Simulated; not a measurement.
## What is wrong with this input? (Au)

Intended: Au, PBE, plane waves and PAW. The input:

```yaml
crystal:
  lattice:
    - [1.411309965, -2.555933025, 0.0]
    - [1.411309965, 2.555933025, 0.0]
    - [0.0, 0.0, 4.89316961]
  atoms:
    - { symbol: Au, position: [0.66532797, 0.33467203, 0.25] }
    - { symbol: Au, position: [0.33467203, 0.66532797, 0.75] }
basis:
  ecutwfc: 420
kpoints:
  mp_grid: { grid: [16, 16, 10] }
hamiltonian:
  xc: pbe
scf:
  occupations: { method: fixed }
output:
  forces: true
  stress: true
  eigenvalues: true
```

Output, shortened (HF is the Harris–Foulkes energy, dr2 the density residual in eV):

```text
Pseudopotential: Au, paw, valence charge 19, recommended cutoff 420 eV (normal)
Crystal: 2 atoms, lattice volume = 35.301 Å³
Basis set: ecut = 420 eV, 693 PW (Γ), exchange–correlation on 40×40×72 points (8 copies of the dense FFT grid, shifted against one another)
Bands: 23, of which v1, the nominal top of the filled ones, is band 19 counted from 1 (18 counted from 0)
Symmetry: 8 space group operations
Space group: Cmcm (ITA 63), of the structure as read, at distance tolerance 3.3e-5 Å
k-points: 438 of 2560
Initial density: superposition of atomic densities, corrected by the library's trained network
SCF iter   1: HF=-26297.390991 eV  Δρ=1.79e-2  dr2=7.35e-2
SCF iter   2: HF=-26297.363594 eV  Δρ=6.26e-3  dr2=6.47e-3
SCF iter   3: HF=-26297.361490 eV  Δρ=1.99e-3  dr2=9.00e-4
SCF iter   4: HF=-26297.361277 eV  Δρ=5.86e-4  dr2=2.76e-5
SCF iter   5: HF=-26297.361286 eV  Δρ=2.78e-5  dr2=8.87e-8
SCF iter   6: F=-26297.361286 eV  HF=-26297.361286 eV  Δρ=4.46e-6  dr2=4.70e-9
WARN: a fill by count may have filled part of one level: at k-index 257 the highest filled band, 20.476320 eV, and the lowest empty band, 20.476320 eV, stand 0.000e0 eV apart, within the solve's uncertainty, 3.162e-4 eV. If they are one level, whatever splits it, however little, can move the result …
SCF 1 converged in 6 iterations: F = -26297.361286 eV  dr2 = 4.70e-9
SCF converged after 6 iterations
Free energy (F): -26297.361286 eV
E sigma→0 (E₀):  -26297.361286 eV
Fermi energy:    23.708193 eV
--- Forces (eV/Å), atoms counted from 1 ---
  atom   1  Au     0.00000000    -0.01796049    -0.00000000
  atom   2  Au     0.00000000     0.01796049     0.00000000
--- Stress (GPa, compression-positive) ---
       18.377660      -0.000000      -0.000000
       -0.000000      15.112124       0.000000
       -0.000000       0.000000     -11.492776
  P = ⅓ Tr σ = 7.3323 GPa (73.323 kbar)
```

Task: Which fault does the input hold?
A. Starting moments far too small
B. A total moment locked at a wrong value
C. Fixed occupations on a metal
D. Spin-orbit coupling without non-collinear spin
E. A Hubbard U on a species that isn't in the cell

Result: C. Bands cross the Fermi level, so no fixed count of filled bands holds at every k-point. The cure is a smearing.

The change to the input:

```diff
 scf:
-  occupations: { method: fixed }
+  occupations: { method: gaussian, width: 0.1 }
```

With the mended input the run converges and gives a pressure of 3.16 GPa, no gap. The faulty run's energy lay 634 meV per atom higher. The faulty run also carried warnings: band overlap at count; metallic iterate.

This form isn't the element's structure at ambient conditions.

Timing: two timed runs behind this (PBE single point; inputs of 2 atoms) took 11 s of wall time each, on 2 threads (processor not recorded). The program was a development build.
